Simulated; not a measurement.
# ScCuO₂, a database entry at a rescaled volume

```yaml
crystal:
  lattice:
    - [3.20105, 0.00000, 0.00000]
    - [-1.60053, 2.77219, 0.00000]
    - [0.00000, 0.00000, 11.34077]
  atoms:
    - { symbol: Cu, position: [0.33330, 0.66670, 0.25000] }
    - { symbol: Cu, position: [0.66660, 0.33330, 0.75000] }
    - { symbol: Sc, position: [0.00000, 0.00000, 0.00000] }
    - { symbol: Sc, position: [0.00000, 0.00000, 0.50000] }
    - { symbol: O, position: [0.33330, 0.66670, 0.08955] }
    - { symbol: O, position: [0.66660, 0.33330, 0.58955] }
    - { symbol: O, position: [0.33330, 0.66670, 0.41045] }
    - { symbol: O, position: [0.66670, 0.33340, 0.91045] }
```

Single point with r2SCAN, with U_eff = 3.05 eV on Cu d (all-electron-ortho-atomic projectors), no spin polarisation. Cutoff 500 eV, PAW datasets, 9×9×3 Γ-centred k mesh, fermi-dirac filling (width 0.1 eV).

Electronic structure: The gap is 3.07 eV, indirect (the least direct gap found is 3.11 eV). A semilocal functional usually gives too small a gap.
Forces: The largest is on O5 (and as large on other atoms): 0.18 eV/Å, components (0.00, 0.00, -0.18). It makes 180° with the line to a nearest neighbour, Cu1 at 1.82 Å, pointing away from it.
Contacts: Cu–O at 1.82 Å: least valence density 0.86 e/Å³ and ELF 0.22 there. Sc–O at 2.11 Å: least valence density 0.49 e/Å³ and ELF 0.15 there. These are pseudo-fields; inside the PAW spheres they differ from the all-electron ones.
Charges: Bader charges in e: Sc +2.09, Cu +0.57, O -1.33. In the mean Sc gives up most and O takes most.

Origin: a database entry at a rescaled volume.

Time and hardware: the run behind this (8 atoms in its input) took 1.7 min (wall time) on one thread (processor not recorded). The program was a development build.
